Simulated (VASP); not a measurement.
# Truncation: 22 tests in VASP, charged layer

In 22 series on 13 materials only this choice changed; each option is compared with the first row's run of the same material. Wanted: energies over the neutral cell within 0.003 eV.

| Truncation | Runs | Within half of the tolerance | Further off | No result | Median time against the first row |
|---|---|---|---|---|---|
| LCOARSEN F, default padding | 22 | 22 | 0 | 0 | 1 |
| LCOARSEN T | 22 | 22 | 0 | 0 | 0.98 |
| IPAD 1, FACTOR 0.5 | 22 | 3 | 19 | 0 | 1.04 |

Times are compared on one kind of processor with the same number of cores, for runs of at least five seconds.

Among the options that agree in at least nine runs of ten, no other saves much time. «IPAD 1, FACTOR 0.5» is the riskiest: 19 of its 22 runs are further off or give no result. A miss can also stem from a series' other settings, which are as loose as its accuracy allows.

Materials: Al₂O₃, BN, Bi₂Se₃, Bi₂Te₃, CaO, HfS₂, MgI₂, MoS₂, P, SnO₂, SnSe₂, SnS₂, ZnSe.

Cost: 22 timed runs behind this (inputs of 2 to 5 atoms) needed 7.4 min to 3.5 h of wall time each (median 24 min), on 4 MPI ranks of various AMD EPYC and Intel Xeon processors. Of these: SCAN relaxation, 71 min. The hosts were shared with other jobs, which can slow a run.
